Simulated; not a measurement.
Crystal: SrAs2Ru2.

```
CELL_PARAMETERS angstrom
-2.08740 2.08740 5.70048
2.08740 -2.08740 5.70048
2.08740 2.08740 -5.70048
ATOMIC_POSITIONS crystal
Ru 0.75000 0.25000 0.50000
Ru 0.25000 0.75000 0.50000
Sr 0.00000 0.00000 0.00000
As 0.35678 0.35678 0.00000
As 0.64322 0.64322 0.00000
```

The cell is a database's computed one.

Base run:

- Program: an electronic-structure code
- Functional: r2SCAN
- Potentials or basis: built-in PAW
- Cutoff: 500 eV
- Density cutoff: 2000 eV
- k mesh: 9 × 9 × 9
- Occupations: fermi-dirac, width 0.05 eV
- Spin: no spin polarisation

Its results: band gap on the k mesh none (metal or under the smearing width); pressure -0.3 GPa; largest force 0.045 eV/Å.

Problem. The run is repeated on the same cell with these changes: functional from r2SCAN to LDA; cutoff from 500 eV to 420 eV; density cutoff from 2000 eV to 1680 eV. What comes out?

Solution. Band gap on the k mesh none (metal or under the smearing width); pressure -5.5 GPa; largest force 0.176 eV/Å.

Caveats: the PAW data sets come from PBE, with cores solved anew for the run's functional, which leaves a small shift of forces and pressure.

Not every run made on this cell is shown here.

Wall time of the runs with 5 atoms in the input: LDA band structure, 9.9 s on 2 threads of Intel Xeon 6975P-C (Granite Rapids); r2SCAN band structure, 16 s on 2 threads of AMD EPYC 9R45 (Zen 5). This isn't a like-for-like benchmark. The hosts were shared, so the times are rough. The program was a development build.
